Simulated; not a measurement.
## All-electron card of Fe$_{3}$Si

```xyz
4
Lattice="0.0000 2.8275 2.8275 2.8275 0.0000 2.8275 2.8275 2.8275 0.0000" Properties=species:S:1:pos:R:3 pbc="T T T"
Fe    2.8275    2.8275    2.8275
Fe    1.4138    1.4138    1.4138
Fe    4.2412    4.2412    4.2412
Si    0.0000    0.0000    0.0000
```

Atom numbers follow the list: Fe1, Fe2, Fe3, Si4.

The geometry is COD entry 9015110, unchecked; take it as a test cell. It is an old determination, and later ones may differ.

Other magnetic orders may lie lower; this is the state that the run reached.

All numbers are computed: DFT, PBE, all-electron LAPW, scalar-relativistic; DFT, PBE, PAW with the program's default frozen-core files, scalar-relativistic; DFT, PBE, all-electron PAW with datasets made for the crystal, scalar-relativistic.

For LAPW: a Γ-centred 10×10×10 k mesh, Fermi–Dirac smearing of 0.03 eV, basis error target 1 meV/atom, spin-polarised from start moments Fe1 3, Fe2 3, Fe3 3 μB. PAW takes a cutoff of 420 eV at this cell. The crystal-made all-electron datasets (AE datasets) take a cutoff of 320 eV at this cell. The runs share mesh, smearing and spin set-up. Values come from LAPW unless marked.

* Moments in the spheres: Fe1 2.58, Fe2 1.39, Si4 -0.09 μB
* Band gap: none: bands cross the Fermi level, a metal
* Bader charges (from the PAW run): Fe1 +0.25, Fe2 -0.11, Si4 -0.03 e
* Pressure at this cell: -5.76 GPa
* Moment of the cell: 5.15 μB
* Volume per atom: 76.3 bohr³

(1) Give the computed value. Löwdin charges (with 0.61 e of the cell spilling out of the atomic basis, so their sizes and signs hang on that basis).

(2) Predict this quantity. Contact hyperfine fields (crystal-made datasets).

(3) Give the computed value. Density of states at the Fermi level (0.2 eV bin).

Results:

(1) Fe1 0.51, Fe2 0.33, Si4 -0.56 e.

(2) Fe1 -26.6, Fe2 -20.4, Si4 2.0 T, core polarisation included, positive along the moment of the spin-up electrons.

(3) 2.58 states/eV per cell.

Time and hardware: 3 timed runs behind this (inputs of 4 atoms) needed 63 s to 4.9 min of wall time each, on one thread of AMD EPYC 7R13 (Zen 3). Launch command: `dft run input.yaml --threads 1 --pin off --max-ram 6144MiB --backend cpu --events-out ev --progress --plain --runs-dir out`. The hosts were shared, and the program was a development build.
